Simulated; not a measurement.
**Several inputs for SrH2I2O7**

Cell: a structure deposited in the COD, ions relaxed with PBE at fixed cell.

Space group C2/c (No. 15); a = 13.1012, b = 7.7480, c = 8.9003 Å, β = 132.56°.

| site | Wyckoff | site symmetry | x | y | z |
| --- | --- | --- | --- | --- | --- |
| Sr | 4e | 2 | 0.5000 | 0.6531 | 0.7500 |
| H | 8f | 1 | 0.4713 | 0.2571 | 0.6362 |
| I | 8f | 1 | 0.3130 | 0.0337 | 0.7995 |
| O11 | 8f | 1 | 0.3151 | 0.0879 | 0.0021 |
| O15 | 8f | 1 | 0.4216 | 0.8355 | 0.9125 |
| O19 | 8f | 1 | 0.1432 | 0.9338 | 0.6221 |
| O23 | 4e | 2 | 0.5000 | 0.3296 | 0.7500 |

One atom of each set is listed; the run and its k-mesh use a cell of 24 atoms with edges of 7.61, 7.61, 8.90 Å.

Reference run. Computed with an electronic-structure code: DFT, PBE, plane waves and PAW, scalar-relativistic, 420 eV cutoff, Γ-centred 3×3×3 k-points, Fermi–Dirac smearing 0.02 eV.

It gives V_zz (10²¹ V/m²) I -51.0 (η 0.12), O11 14.60 (η 0.08), Sr 7.57 (η 0.01), among others. Each of these runs changes the input as listed (caps on SCF iterations aside):

A. kpoints.mp_grid.shift: not typed → [0.5, 0.5, 0.5]; basis.ecutrho_ratio: not typed → 12
B. hamiltonian.hubbard: not typed → {sites: [{species: I, l: p, u_eff: -5.0}]}

Problem. Which of these changes matter for the gradients?

Solution. 

| run | I V_zz (η) | O11 V_zz (η) | Sr V_zz (η) | largest change of a gradient tensor, all atoms | note |
| --- | --- | --- | --- | --- | --- |
| A | -51.0 (0.12) | 14.60 (0.08) | 7.57 (0.01) | 0.01 | converged |
| B | -40.4 (0.16) | 14.50 (0.09) | 7.57 (0.02) | 10.76 | converged |

Run B moves them most, on I (V_zz from -51.0 to -40.4). Run B holds a negative U, so its numbers aren't properties of the crystal.

On the reference run: Without spin–orbit coupling the gradients at and beside I can be off by some per cent, at some sites by more. The lattice is static: at room temperature water may turn and average the couplings of its hydrogen.

Run times: 3 timed runs behind this (inputs of 24 atoms) took 42 s to 2.1 min of wall time each, on one thread of Arm Neoverse V2. Launch command: `dft run input.yaml --threads 1 --pin off --max-ram 3072MiB --backend cpu --events-out ev --progress --plain --runs-dir out`. The hosts were shared, and the program was a development build.
